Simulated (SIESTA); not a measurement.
## HgTe under changes of volume

One of the cells (33.258 Å³/atom); the others are scaled copies at fixed shape and fractional positions:

```xyz
6
Lattice="4.6863 0.0000 0.0000 -2.3431 4.0584 0.0000 0.0000 0.0000 10.4922" Properties=species:S:1:pos:R:3 pbc="T T T"
Hg    3.2047    0.0000    3.4974
Hg   -1.6024    2.7754    6.9948
Hg    0.7408    1.2830    0.0000
Te    2.4108    0.0000    8.7435
Te   -1.2054    2.0878    1.7487
Te    1.1378    1.9707    5.2461
```

Measurements of this composition are mostly on another form, of space group No. 216.

| Item | Value |
| --- | --- |
| Program | SIESTA 5.4.2 |
| Functional | PBEsol |
| Potentials or basis | PseudoDojo 0.4 standard (PBEsol files) |
| Basis | DZP (energy shift 0.003 Ry; two zetas on semicore shells) |
| Grid cutoff | 800 Ry |
| Energy shift | 0.003 Ry |
| k mesh | 7 × 7 × 3 |
| Occupations | fermi-dirac, width 0.05 eV |
| Spin | no spin polarisation |

| volume (Å³/atom) | energy over the lowest point (meV/atom) | pressure (GPa) | gap on the mesh (eV) | largest force (eV/Å) |
| --- | --- | --- | --- | --- |
| 30.650 | ? | ? | ? | ? |
| 31.302 | 0.00 | -0.5 | 0.76 | 0.714 |
| 31.954 | 4.07 | -1.4 | 0.73 | 0.549 |
| 33.258 | 22.19 | -3.0 | 0.68 | 0.269 |
| 33.911 | 35.64 | -3.6 | 0.66 | 0.133 |
| 34.563 | 51.55 | -4.2 | 0.64 | 0.106 |

What does the run at 30.650 Å³/atom give?

Energy over the lowest point 0.12 meV/atom; pressure 0.6 GPa; gap on the mesh 0.80 eV; largest force 0.897 eV/Å.

Worked out: A Birch-Murnaghan fit of order 3 (a polynomial in V^(-2/3)) to the other rows has its minimum at 30.94 Å³/atom, just outside them, with B0 = V·E''(V) = 47 GPa and B' = 4.1 at fixed shape and positions, which overstates the stiffness. It gives -0.22 meV/atom at 30.650 Å³/atom, against the run's 0.12, and -dE/dV = 0.5 GPa, against 0.6. A straight line through the other rows of the gap, of slope -1.21 eV per unit of ln V, extrapolates to 0.78 eV, against the run's 0.80.

Energies are extrapolated to zero smearing.

Caveats: short orbitals over semicore shells can move pressures by several GPa; the valence orbitals were made in a potential fitted to the semicore shell under them, which widens gaps by tenths of an eV or more; spin-orbit coupling is left out, which moves the levels of the heavy elements; an odd mesh through Γ misses points on the zone boundary, where band edges often lie; the basis of atomic orbitals isn't converged, which shifts pressures, moduli and gaps.

Timing: 6 timed runs behind this (PBEsol single point; inputs of 6 atoms) took 70 to 77 s of wall time each (median 73 s), on one thread of Arm Neoverse V1. Launch command of the longest: `siesta HgTe.fdf > HgTe.out 2>&1`. The hosts were shared with other jobs, which can slow a run.
